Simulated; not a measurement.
Runs of the program on HgS. The structure is cubic, space group Fm-3m (No. 225). The conventional cell has a = 5.582 Å, b = 5.582 Å, c = 5.582 Å, α = 90.00°, β = 90.00°, γ = 90.00°. Hg (site symmetry m-3m) is surrounded by 6 S at 2.79 Å. S (site symmetry m-3m) has 6 Hg at 2.79 Å as nearest neighbours. Measurements of this composition are mostly on another form, of space group No. 152.

| task | level | potentials or basis | cell | k mesh | cutoff (eV) | points for each segment of the path | gap on the mesh (eV) | pressure (GPa) | V0 of scaled cells (Å³/atom) | B0 (GPa) |
| --- | --- | --- | --- | --- | --- | --- | --- | --- | --- | --- |
| single point | PBE | built-in PAW | as given | 8 × 8 × 8 | 300 | - | none | -0.7 | - | - |
| single point | PBE | built-in PAW | as given | 11 × 11 × 11 | 420 | - | none | (a) | - | - |
| equation of state | PBE+D4 | built-in PAW | as given | 8 × 8 × 8 | 420 | - | - | - | (b) | 76 |
| equation of state | BPBE | built-in PAW | as given | 8 × 8 × 8 | 420 | - | - | - | 21.47 | 68 |
| relaxation of cell and atoms | PBEsol+D3(BJ) | built-in PAW | relaxed | 8 × 8 × 8 | 420 | - | - | 0.0 | - | - |
| equation of state | revPBE | built-in PAW | as given | 8 × 8 × 8 | 420 | - | - | - | 22.16 | 59 |
| equation of state | PBE | JTH PAW | as given | 8 × 8 × 8 | 870 | - | - | - | (c) | 67 |
| band structure | PBE | SPMS NC | as given | 8 × 8 × 8 | 626 | 14 | none | -0.7 | - | - |

Alike in all rows: no spin polarisation; smearing fermi-dirac 0.05 eV.

Problem. Fill in the values left out.

Solution. (a) -0.6; (b) 20.69; (c) 21.58.

Caveats: the potentials were made for another functional, which shifts forces and pressure (some runs); the pressure holds a Pulay correction of +5.1 GPa for the finite cutoff (some runs); the cutoff lies under the one recommended for these potentials (some runs); the plane-wave basis is chosen anew once the cell has moved, so the energies of steps on either side of that aren't comparable (some runs); the PAW data sets come from PBE, with cores solved anew for the run's functional, which leaves a small shift of forces and pressure (some runs); spin-orbit coupling is left out, which moves the levels of the heavy elements (some runs).

A k mesh can miss the band edges, and the runs leave out spin-orbit coupling on Hg.

A gap of «none» marks a metal or a gap under the smearing width.

Wall times with 2 atoms in the input: PBE single point (2 runs), 0.71 to 1.2 s each; PBE band structure, 3.4 s; PBEsol+D3(BJ) cell relaxation, 3.5 s; PBE+D4 equation of state, 5.8 s; BPBE equation of state, 6.8 s; revPBE equation of state, 7 s; PBE equation of state, 12 s. They ran on 2 threads of Arm Neoverse V1. This isn't a like-for-like benchmark. The hosts were shared with other jobs. The program was a development build.
